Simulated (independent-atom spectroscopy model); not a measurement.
# RbHg₂: calculated X-ray and electron spectroscopy data

Density 7.669 g/cm³ (from a DFT-relaxed cell); formula mass 487 g/mol; mass fractions Rb 17.6 %, Hg 82.4 %.

**X-ray fluorescence.** Calculated with the Sherman equation for a thick sample under monochromatic light: primary fluorescence only, ideal detector. Only a fixed set of main lines is modelled (Kα, Kβ; from Sc Lℓ, Lη, Lα, Lβ1-4,6,15, Lγ1-3; from Gd Mα and Mβ, which are rough), and Siegbahn partners within 80 eV are merged at their weighted mean. Lines under 1 keV or 0.3 % are left out.

Conditions: 20.216 keV photons, incidence 45°, take-off 45° from the surface.

```tsv
energy (keV)	assignment	relative intensity	depth (μm)
2.195	Hg Mα1,2	2.1	0.65
2.281	Hg Mβ	1.3	0.71
8.722	Hg Lℓ	4.6	4.0
9.899	Hg Lα2	11.2	4.9
9.989	Hg Lα1	100.0	4.9
10.647	Hg Lη	1.9	5.4
11.481	Hg Lβ6	1.7	6.0
11.561	Hg Lβ4	7.7	6.1
11.824	Hg Lβ1	79.7	6.2
11.923	Hg Lβ2,15	26.7	6.3
11.992	Hg Lβ3	9.1	6.4
13.375	Rb Kα1,2	66.6	4.7
13.830	Hg Lγ1	12.6	4.9
14.158	Hg Lγ2	1.7	5.1
14.262	Hg Lγ3	1.7	4.3
14.958	Rb Kβ1,3	9.3	4.2
15.185	Rb Kβ2	1.1	4.3
```

The depth is the 1/e sampling depth of each line in this geometry.

**Photoelectron survey.** Peak areas are calculated for a homogeneous solid (computed cross sections, dipole angular factors, TPP-2M paths, tabulated binding energies of the elements, no chemical shifts). The TPP-2M gap parameter is set to 0, which shortens the paths if the solid is an insulator. Listed are full shells bound by more than 14 eV, with kinetic energy above 150 eV and area above 1 % of the strongest (a doublet is listed only if both partners pass the cuts on binding and kinetic energy, and then whole if its stronger partner passes 1 %); Auger lines and the 2s levels of N, O and F are left out, and shallow levels are bands in real solids.

Conditions: photon energy 1486.7 eV, 90° between source and analyser.

Peaks as binding energy (eV) (assignment, relative intensity): 15.3 (Rb 4p3/2, 2.2), 16.3 (Rb 4p1/2, 1.2), 30.5 (Rb 4s, 1.4), 64.5 (Hg 5p3/2, 12.2), 83.1 (Hg 5p1/2, 5.0), 99.9 (Hg 4f7/2, 97.2), 104.0 (Hg 4f5/2, 76.3), 112.0 (Rb 3d5/2, 11.7), 113.0 (Rb 3d3/2, 8.0), 127.0 (Hg 5s, 5.3), 239.1 (Rb 3p3/2, 19.2), 248.7 (Rb 3p1/2, 9.8), 326.7 (Rb 3s, 8.6), 358.8 (Hg 4d5/2, 100.0), 378.2 (Hg 4d3/2, 66.0), 576.6 (Hg 4p3/2, 44.0), 680.2 (Hg 4p1/2, 14.2), 802.2 (Hg 4s, 12.6).

**X-ray optical constants.** Calculated from Henke scattering factors for independent atoms, n = 1 − δ + iβ; rough below about 100 eV and near edges. The attenuation length counts photoabsorption alone, and no critical angle is given where β exceeds 0.3 δ.

| hν (eV) | δ | β | attenuation length (μm) | critical angle (°) |
| --- | --- | --- | --- | --- |
| 91.84 | 3.645e-02 | 2.143e-02 | 0.0501 | – |
| 95.8 | 3.362e-02 | 1.854e-02 | 0.0555 | – |
| 277 | 2.922e-03 | 4.862e-03 | 0.0733 | – |
| 1380 | 4.728e-04 | 1.396e-04 | 0.512 | 1.76 |
| 1486.7 | 4.055e-04 | 1.109e-04 | 0.599 | 1.63 |
| 3430 | 9.629e-05 | 3.472e-05 | 0.829 | – |
| 6403.8 | 3.033e-05 | 4.063e-06 | 3.79 | 0.446 |
| 6930.3 | 2.586e-05 | 3.062e-06 | 4.65 | 0.412 |
| 7020 | 2.520e-05 | 2.924e-06 | 4.81 | 0.407 |
| 22162.9 | 2.606e-06 | 1.969e-07 | 22.6 | 0.131 |

The total electron density is 1.87 per Å³.

**Electron mean free paths.** Computed with TPP-2M (inelastic) and free-atom Dirac partial waves (elastic, transport); the effective attenuation length for overlayers is L = λ(1 − 0.738 ω) with albedo ω = λ/(λ + λ_tr). The TPP-2M gap parameter is set to 0, which shortens the paths if the solid is an insulator. Both formulas are extrapolated above 2 keV.

TPP-2M valence count per formula unit: 25; free-electron plasmon energy 18.1 eV.

```
energy (eV)  inelastic λ (nm)  elastic (nm)  transport (nm)  albedo  attenuation length (nm)
        100             0.514         0.371            1.68   0.234                    0.426
        500              1.20         0.952            3.67   0.247                    0.983
        913              1.85          1.31            5.43   0.254                     1.50
       1200              2.28          1.50            6.93   0.247                     1.86
       3000              4.69          2.39            19.1   0.197                     4.01
       8000              10.5          4.13            71.5   0.129                     9.54
       8620              11.2          4.31            79.3   0.124                     10.2
      10000              12.7          4.69            97.6   0.115                     11.6
```
